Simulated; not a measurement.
Elastic constants of InGaAs2: input and output

Method: DFT PBE, scalar-relativistic, plane waves, PAW.

Launched with:
```bash
dft run input.yaml --threads 2 --pin off --max-ram 7168MiB --backend cpu --events-out ev --progress --plain --runs-dir out
```

Input (bare energies are in eV):
```yaml
crystal:
  lattice:
    - [2.1105535043, 1.2185286339, 6.9131021005]
    - [-2.1105535043, 1.2185286339, 6.9131021005]
    - [0.0, -2.4370572677, 6.9131021005]
  atoms:
    - { symbol: In, position: [0.6244534089, 0.6244534089, 0.6244534089] }
    - { symbol: Ga, position: [0.1249424748, 0.1249424748, 0.1249424748] }
    - { symbol: As, position: [0.0051612115, 0.0051612115, 0.0051612115] }
    - { symbol: As, position: [0.4954439048, 0.4954439048, 0.4954439048] }
basis:
  ecutwfc: 420
kpoints:
  mp_grid: { grid: [12, 12, 12] }
hamiltonian:
  xc: pbe
scf:
  occupations: { method: fermi_dirac, width: 0.15 }
output:
  forces: true
  stress: true
  eigenvalues: true
elastic:
  mode: relaxed_ion
  amplitude: 0.005
  stencil: two_point
```

From the output:
```
--- Elastic constants: 3 strain directions × 2 members + reference (group order 6) ---
  dense FFT box of the reference and of every strained cell: 50×50×50
  strains applied: 11, 33, 23; error gains: componentwise 1.00 (the most a stress slope's error grows in a printed constant), spectral 1.41 (1 for all six strains in a standard setting)
  reference relaxed by the batch: 3 steps; max|allowed force component| 5.83e-4 eV/Å at the deck's positions, 3.79e-5 at the last accepted step, 3.79e-5 by the solve of record
  largest displacement 4.4e-5 Å; the constants are those of the deck's cell at these positions:
  atoms:
    - { symbol: In, position: [0.6244537097634849, 0.6244537097634849, 0.6244537097634849] }
    - { symbol: Ga, position: [0.12494461498929631, 0.12494461498929631, 0.12494461498929632] }
    - { symbol: As, position: [0.005159399078745309, 0.005159399078745309, 0.005159399078745309] }
    - { symbol: As, position: [0.4954432761684732, 0.4954432761684732, 0.4954432761684732] }
  C = ∂σ_k/∂η_j (tension-positive GPa; Voigt order 11 22 33 23 13 12):
        96.180     31.832     27.445     -8.434      0.000     -0.000
        31.832     96.180     27.445      8.434     -0.000     -0.000
        27.440     27.440    108.131      0.000      0.000      0.000
        -8.433      8.433      0.000     27.292     -0.000      0.000
         0.000     -0.000      0.000      0.000     27.292     -8.433
         0.000     -0.000      0.000      0.000     -8.434     32.174
  reference stress σ⁰ (GPa):      0.000      0.000     -0.001     -0.000     -0.000     -0.000
  C* (energy form; C + prestress term) asymmetry max|C*_kj − C*_jk| = 5.827e-3 GPa — a small one proves nothing (zero by symmetry where the batch's group is 432, −43m or m−3m); a large one is finite-difference/SCF noise where every solve ...
  moduli (Voigt/Reuss/Hill, GPa): K = 52.66/52.60/52.63   G = 31.60/28.90/30.25   E = 76.17   ν = 0.259
  mechanically stable: yes (min eigenvalue of sym C = 20.95 GPa)
  strain η (Voigt 11):  stress-route row diagonal C_11 = 96.18 GPa, energy-path curvature d²(F+E_count+ΔE)/dδ²/Ω₀ = 96.18 GPa
         δ    σ_11 (GPa) F (eV) n_scf n_hpsi n_pw
    -5.000e-3      -0.4873      -19094.2172519       5  213972   2091   relax 4 steps, max|allowed force component| 2.82e-5 eV/Å
     5.000e-3       0.4745      -19094.2172646       5  210220   2113   relax 4 steps, max|allowed force component| 4.47e-5 eV/Å
  strain η (Voigt 33):  stress-route row diagonal C_33 = 108.13 GPa, energy-path curvature d²(F+E_count+ΔE)/dδ²/Ω₀ = 108.14 GPa
         δ    σ_33 (GPa) F (eV) n_scf n_hpsi n_pw
    -5.000e-3      -0.5474      -19094.2171498       5   83754   2093   relax 4 steps, max|allowed force component| 2.79e-5 eV/Å
     5.000e-3       0.5339      -19094.2171703       5   84214   2111   relax 3 steps, max|allowed force component| 8.10e-6 eV/Å
  strain η (Voigt 23):  stress-route row diagonal C_44 = 27.29 GPa, energy-path curvature d²(F+E_count+ΔE)/dδ²/Ω₀ = 27.30 GPa
         δ    σ_23 (GPa) F (eV) n_scf n_hpsi n_pw
    -5.000e-3      -0.1370      -19094.2178323       5  212748   2103   relax 4 steps, max|allowed force component| 2.79e-5 eV/Å
     5.000e-3       0.1359      -19094.2178340       5  215516   2101   relax 4 steps, max|allowed force component| 1.86e-5 eV/Å
```

Time: 14 min on 2 threads of AMD EPYC 9R45 96-Core Processor (Zen 5) (shared host), peak memory 1.9 GiB.

Without a gap, frequencies and elastic constants depend on the k mesh and the smearing, soft modes and shear constants most.

The bands only touch here, so at this level the crystal is a zero-gap semiconductor or semimetal, not an ordinary metal; spin–orbit coupling, left out, can open or move such a gap.